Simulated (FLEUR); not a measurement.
The system is HgI2.

```
CELL_PARAMETERS angstrom
2.36680 -3.70415 0.00000
2.36680 3.70415 0.00000
0.00000 0.00000 13.94300
ATOMIC_POSITIONS crystal
Hg 0.34140 0.65860 0.50390
Hg 0.65860 0.34140 0.00390
I 0.59310 0.40690 0.37110
I 0.40690 0.59310 0.87110
I 0.08940 0.91060 0.63680
I 0.91060 0.08940 0.13680
```

Base run:

| Item | Value |
| --- | --- |
| Program | FLEUR MaX-R8.1 (later development tree) |
| Functional | r2SCAN |
| Potentials or basis | all-electron |
| Basis | FLAPW |
| Kmax | 4.39 1/bohr |
| k mesh | 7 × 7 × 2 |
| Occupations | fermi-dirac, width 0.05 eV |
| Spin | no spin polarisation |

Its results: band gap on the k mesh 2.42 eV, indirect (least direct gap 2.59 eV).

The run is repeated on the same cell with these changes: functional from r2SCAN to LDA. What comes out?

Band gap on the k mesh 1.96 eV, indirect (least direct gap 2.09 eV).

r2SCAN gives the wider gap, since meta-GGAs in the generalised Kohn-Sham scheme recover part of the derivative discontinuity.

Caveats: spin-orbit coupling is left out, which moves the levels of the heavy elements; the meta-GGA is that of a development version, with a GGA for the radial functions and cores and without core tails (some runs).

A k mesh can miss the band edges.

Not every run made on this cell is shown here.

Wall-clock times with 6 atoms in the input: LDA band structure, 40 min on 4 MPI ranks of Arm Neoverse V1; r2SCAN band structure, 46 min on 4 MPI ranks of Arm Neoverse V2. Launch command: `inpgen -f crystal.txt -profile fastHighL; mpirun -n 4 fleur_MPI -pe_per_kpt 1; mpirun -n 4 fleur_MPI -pe_per_kpt 1 (bands)`. The times give a sense of scale, and aren't a controlled comparison. The hosts were shared, so the times are rough.
